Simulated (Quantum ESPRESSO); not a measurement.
ScF3, 4 atoms in the cell. It takes space group Pm-3m (No. 221, cubic). The conventional cell has a = 4.012 Å, b = 4.012 Å, c = 4.012 Å, α = 90.00°, β = 90.00°, γ = 90.00°. Sc (site symmetry m-3m) is surrounded by 6 F at 2.01 Å. F (site symmetry 4/mmm) has 2 Sc at 2.01 Å as nearest neighbours. 

```yaml
Program: Quantum ESPRESSO 7.5
Task: phonons
Functional: RPBE
Potentials_or_basis: PseudoDojo 0.4.1 SR PBE standard
Cutoff: 1143 eV
Density_cutoff: 4572 eV
k_mesh: 4 × 4 × 4, shifted
Occupations: fermi-dirac, width 0.05 eV
Spin: no spin polarisation
Mixing_beta: 0.5
Most_SCF_iterations: 120
SCF_threshold: 8e-10 Ry
```

Potentials or basis: PseudoDojo 0.4.1 SR PBE standard.

The run is started by

```sh
$ OMP_NUM_THREADS=1 pw.x -in pw.in > pw.out
$ OMP_NUM_THREADS=1 pw.x -in relax.in > relax.out
$ OMP_NUM_THREADS=1 pw.x -in scf2.in > scf2.out
$ OMP_NUM_THREADS=1 ph.x -in ph.in > ph.out
$ OMP_NUM_THREADS=1 dynmat.x -in dynmat.in > dynmat.out
$ OMP_NUM_THREADS=1 dynmat.x -in dynmat_lo.in > dynmat_lo.out
```

Hardware: 1 thread of Arm Neoverse V2 (shared host).

How long does it take, and how much memory?

Wall time 4.8 min on 1 thread of Arm Neoverse V2, on a shared host, peak memory 0.1 GiB. Counts: scf iterations 62, k pools 1, bands 24, ion steps 5, k points 4, g dense 45385.
